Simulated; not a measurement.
CrSBr:

```xyz
6
Lattice="3.5405 0.0000 0.0000 0.0000 4.7555 0.0000 0.0000 0.0000 8.3940" Properties=species:S:1:pos:R:3 pbc="T T T"
Br    1.7702    2.3777    2.8040
Br    0.0000    0.0000    5.5901
Cr    0.0000    2.3777    1.0178
Cr    1.7702    0.0000    7.3762
S     0.0000    0.0000    0.5918
S     1.7702    2.3777    7.8023
```

The cell is a database's computed one.

Base run:

```yaml
Program: an electronic-structure code
Functional: PBEsol
Potentials_or_basis: built-in PAW
Cutoff: 420 eV
Density_cutoff: 1680 eV
k_mesh: 8 × 6 × 3
Occupations: fermi-dirac, width 0.05 eV
Spin: collinear spin, ferromagnetic start
Starting_moments: "[0.0, 0.0, 3.0, 3.0, 0.0, 0.0] μB"
```

Its results: band gap on the k mesh 0.30 eV, direct; pressure -2.9 GPa; net moment 6.00 μB per cell; site moments Br +0.01; Cr +2.71; S -0.10 μB; largest force 0.342 eV/Å.

Question: The run is repeated on the same cell with these changes: functional from PBEsol to r2SCAN; cutoff from 420 eV to 500 eV; density cutoff from 1680 eV to 2000 eV. What comes out?

Answer: Band gap on the k mesh 1.01 eV, indirect (least direct gap 1.02 eV); pressure 0.0 GPa; net moment 6.00 μB per cell; site moments Br -0.00; Cr +2.79; S -0.12 μB; largest force 0.007 eV/Å.

r2SCAN gives the wider gap, since meta-GGAs in the generalised Kohn-Sham scheme recover part of the derivative discontinuity.

Caveats: only a ferromagnetic start was run, and an antiferromagnetic order may lie lower in energy; the PAW data sets come from PBE, with cores solved anew for the run's functional, which leaves a small shift of forces and pressure; the magnetic or orbital state may not be the lowest (some runs).

Not every run made on this cell is shown here.

Wall time of the runs with 6 atoms in the input: PBEsol band structure, 71 s on 2 threads of Arm Neoverse V1; r2SCAN band structure, 4 min on one thread of Intel Xeon at 2.3 GHz. Launch command of the longer: `dft run input.yaml --threads 1 --pin off --max-ram 3584MiB --backend cpu --events-out ev --progress --plain --runs-dir out`. Each time covers all that its run computed. The hosts were shared, so the times are rough. The program was a development build.
